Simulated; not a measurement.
## GaP (R-3m) under several functionals

Plane-wave DFT with scalar-relativistic PAW potentials. The same structure was relaxed (cell and atoms, symmetry kept) in separate runs at each level. This form isn't the usual stable structure of the compound. No spin polarisation.

| level | cutoff (eV) | k mesh | V (Å³/atom) | a (Å) | c (Å) | gap (eV) | B0 (GPa) |
| --- | --- | --- | --- | --- | --- | --- | --- |
| PBE+D3(BJ) | 420 | 12×12×12 | 20.291 | 3.835 | 19.114 | 0.77 | – |
| r2SCAN | 500 | 9×9×9 | 20.361 | 3.842 | 19.118 | 1.02 | 80 |
| PBE | 420 | 12×12×12 | 21.024 | 3.885 | 19.305 | 0.81 | 69 |

**Question.** Where does PBEsol (420 eV, k mesh 12×12×12) fall?

**Answer.** V (Å³/atom) 20.188, a (Å) 3.829, c (Å) 19.077, gap (eV) 0.68. Its volume is the smallest of the set. The usual order of volumes, PBEsol < PBE, holds here (20.188, 21.024 Å³/atom). As a rule PBEsol, built on the gradient expansion of slowly varying densities, lies between LDA and PBE; PBE's stronger gradient term for exchange weakens bonds. Adding D3 to PBE changes the volume by -3.5 %; the term is attractive, so it pulls cells in. r2SCAN lies 3.2 % under PBE in volume. B0 goes from 80.3 to 69.2 GPa as the volume grows by 3.3 %; on one curve with B' = 4.6 the volume alone, B ∝ V^(−B'), would give 69.3 GPa, and the rest of the difference is the functional's own stiffness. Each gap belongs to its own cell, so it mixes the functional's effect with that of the volume; gaps are the least found on the k mesh or on a band path.

An odd mesh misses points on the zone edge, so a gap read on it can be too wide.

Wall time of the runs with 4 atoms in the input, where recorded: PBE cell relaxation, 46 s; PBE fixed-volume relaxation (7 runs), 34 to 50 s each; r2SCAN cell relaxation, 83 s; r2SCAN fixed-volume relaxation (4 runs), 66 s to 1.9 min each; PBEsol cell relaxation, 98 s; PBE+D3(BJ) cell relaxation, 99 s. They ran on one thread of Arm Neoverse V1 or Intel Xeon Platinum 8259CL (Skylake/Cascade Lake), where recorded. This isn't a like-for-like benchmark. Some hosts were shared with other jobs. The program was a development build.
